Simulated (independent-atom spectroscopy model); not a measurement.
Peak areas are calculated for a homogeneous solid (computed cross sections, dipole angular factors, TPP-2M paths, tabulated binding energies of the elements, no chemical shifts). The TPP-2M gap parameter is set to 0, which shortens the paths if the solid is an insulator. Listed are full shells bound by more than 14 eV, with kinetic energy above 150 eV and area above 1 % of the strongest (a doublet is listed only if both partners pass the cuts on binding and kinetic energy, and then whole if its stronger partner passes 1 %); Auger lines and the 2s levels of N, O and F are left out, and shallow levels are bands in real solids. Conditions: photon energy 1486.7 eV, 45° between source and analyser; density 7.61 g/cm³.

Question: Which composition gives this spectrum?

```csv
binding energy (eV),relative intensity
16.8,2.7
19.3,1.4
34.3,1.3
50.9,14.6
55.7,7.5
87.1,6.6
102.5,23.0
105.3,15.9
196.0,15.6
205.8,7.5
274.7,5.9
335.2,100.0
340.5,68.7
532.0,47.8
532.3,67.7
559.9,33.3
671.6,21.3
836.0,98.2
853.0,67.0
1128.0,28.8
1209.0,11.3
```

In this model the signal per atom, relative to the largest, is 1.00 for the peak at 836.0, 0.509 for the peak at 335.2, 0.122 for the peak at 532.0.

A. La₂Pd₂O₅
B. LaPd₂O₄
C. La₂PdO₄
D. LaPdO₃

Answer: B. Assignments: 16.8 La 5p3/2, 19.3 La 5p1/2, 34.3 La 5s, 50.9 Pd 4p3/2, 55.7 Pd 4p1/2, 87.1 Pd 4s, 102.5 La 4d5/2, 105.3 La 4d3/2, 196.0 La 4p3/2, 205.8 La 4p1/2, 274.7 La 4s, 335.2 Pd 3d5/2, 340.5 Pd 3d3/2, 532.0 O 1s, 532.3 Pd 3p3/2, 559.9 Pd 3p1/2, 671.6 Pd 3s, 836.0 La 3d5/2, 853.0 La 3d3/2, 1128.0 La 3p3/2, 1209.0 La 3p1/2. Intensity over signal per atom gives La 98.2/1.00 ≈ 98, Pd 100.0/0.509 ≈ 200, O 47.8/0.122 ≈ 390, in the ratio 1 : 2 : 4.
